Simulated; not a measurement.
Input of a run:

File input.yaml:

```yaml
crystal:
  lattice:
    - [2.01275, 1.1620617543, 3.6123333333]
    - [-2.01275, 1.1620617543, 3.6123333333]
    - [0.0, -2.3241235086, 3.6123333333]
  atoms:
    - { symbol: Sb, position: [0.5, 0.5, 0.5], spin: 0.5 }
    - { symbol: As, position: [0.0, 0.0, 0.0] }
hamiltonian:
  xc: pbe
  pseudopotentials: { kind: nc, accuracy: standard, xc_functional: lda }
magnetization:
  spin_polarized: true
kpoints:
  mp_grid: { grid: [8, 8, 8] }
scf:
  occupations: { method: methfessel_paxton, width: 0.1 }
output:
  forces: true
  stress: true
  eigenvalues: true
  write_density: true
  write_potential: true
  elf: true
  volumetric_format: npy
```

Potentials or basis: PseudoDojo standard (LDA files).

Launch:

```console
$ dft run input.yaml --threads 2 --pin off --max-ram 5120MiB --backend cpu --events-out ev --progress --plain --runs-dir out
```

Task: What does it give for the absolute moment?

Result: 0.00 μB per cell.

Task: What does it give for the band gap on the k mesh?

Result: None (metal or under the smearing width).

Task: Predict the net moment.

Result: 0.00 μB per cell.

Task: What does it give for the pressure?

Result: -1.2 GPa.

Stress tensor (GPa, compression positive):
```
 0.11  0.00  0.00
 0.00  0.11  0.00
 0.00  0.00 -3.70
```

Caveat: the potentials were made for another functional, which shifts forces and pressure; the starting moments weren't kept. Spin-orbit coupling is left out, which matters for the levels of Sb.

Run time: the PBE single point behind this (2 atoms in its input) took 18 s of wall time on 2 threads of Arm Neoverse V2, with a peak memory of 0.64 GiB. The host was shared with other jobs. The program was a development build.
